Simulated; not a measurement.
The system is MoS2.

```xyz
6
Lattice="3.1690 0.0000 0.0000 -1.5845 2.7444 0.0000 0.0000 0.0000 12.3240" Properties=species:S:1:pos:R:3 pbc="T T T"
Mo    1.5845    0.9148    9.2430
Mo    0.0000    1.8296    3.0810
S     1.5845    0.9148    4.6461
S     0.0000    1.8296   10.8081
S     1.5845    0.9148    1.5159
S     0.0000    1.8296    7.6779
```

Program: an electronic-structure code. Alike in all runs: task band structure; potentials or basis all-electron LAPW, scalar-relativistic; no spin polarisation; cell as given; k mesh 10 × 10 × 3; cutoff (eV) 241; smearing fermi-dirac 0.05 eV; basis error allowed 0.002 eV/atom.

**Question.** Order these runs on this cell by their pressure, lowest first.
A. level PBEsol
B. level LDA
C. level r2SCAN

**Answer.** B (-5.6 GPa), A (-2.9 GPa), C (0.8 GPa).

Caveats: this functional lacks dispersion, which binds the layers, so the pressure and a relaxed spacing across them are unreliable (some runs).

Wall-clock times with 6 atoms in the input: PBEsol band structure, 22 s; LDA band structure, 22 s; r2SCAN band structure, 24 s. They ran on 4 threads of Intel Xeon Platinum 8259CL (Skylake/Cascade Lake). This isn't a like-for-like benchmark. The hosts were shared, and the program was a development build.
